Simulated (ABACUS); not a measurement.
Runs of ABACUS 3.10.1 on Ge. It takes space group Fd-3m (No. 227, cubic). The conventional cell has a = 5.658 Å, b = 5.658 Å, c = 5.658 Å, α = 90.00°, β = 90.00°, γ = 90.00°. Ge (site symmetry -43m) is surrounded by 4 Ge at 2.45 Å. 

```csv
task,level,potentials or basis,spin,cell,k mesh,cutoff (eV),optimiser,force threshold,max steps,cell moves,SCF threshold on the density,mesh quality,gap on the mesh (eV),pressure (GPa),relaxed volume (Å³/atom)
relaxation of cell and atoms,r2SCAN,"SG15 ONCV 1.2 PBE, plane waves",off,relaxed,5 × 5 × 5,1238,ASE LBFGS,0.03 eV/Å,60,yes,1e-08,coarse,none,-0.1,22.23
single point,SCAN,"SG15 ONCV 1.2 PBE, DZP LCAO (the cutoffs set its grid)",off,as given,6 × 6 × 6,1361,-,-,-,-,1e-07,not flagged,0.20,-1.0,-
relaxation of cell and atoms,TASK,"SG15 ONCV 1.2 PBE, plane waves",off,relaxed,5 × 5 × 5,1238,cg,0.01 eV/Å,-,-,1e-08,coarse,none,0.0,(a)
single point,PBE,"GBRV ultrasoft 1.5 PBE, plane waves",off,as given,6 × 6 × 6,544,-,-,-,-,1e-08,not flagged,none,(b),-
```

Alike in all rows: smearing fermi-dirac 0.05 eV.

Q: Fill in the values left out.

A: (a) 126.87; (b) 3.7.

Caveats: some runs use coarse meshes; the potentials were made for another functional, which shifts forces and pressure (some runs); this crystal is a semiconductor, whose small gap the functional closes, so the metal is an error of the method (some runs); the atomic orbitals were generated for these runs and aren't a published set (some runs); the basis of atomic orbitals isn't converged, which shifts pressures, moduli and gaps (some runs); the volume moved by over 15 % (some runs); the volume moved by +460 % from the deposited cell, more than functionals usually miss (some runs).

A k mesh can miss the band edges, and the runs leave out spin-orbit coupling on Ge.

A gap of «none» marks a metal or a gap under the smearing width.

Wall-clock times with 2 atoms in the input: PBE band structure, 8.6 s; SCAN band structure, 20 s; r2SCAN cell relaxation, 70 s; TASK cell relaxation, 2.3 min. They ran on 4 MPI ranks of Intel Xeon 6975P-C (Granite Rapids) or Intel Xeon Platinum 8259CL (Skylake/Cascade Lake). Launch command of the longest: `OMP_NUM_THREADS=1 mpirun -np 4 abacus > log`. This isn't a like-for-like benchmark. The hosts were shared, so the times are rough.
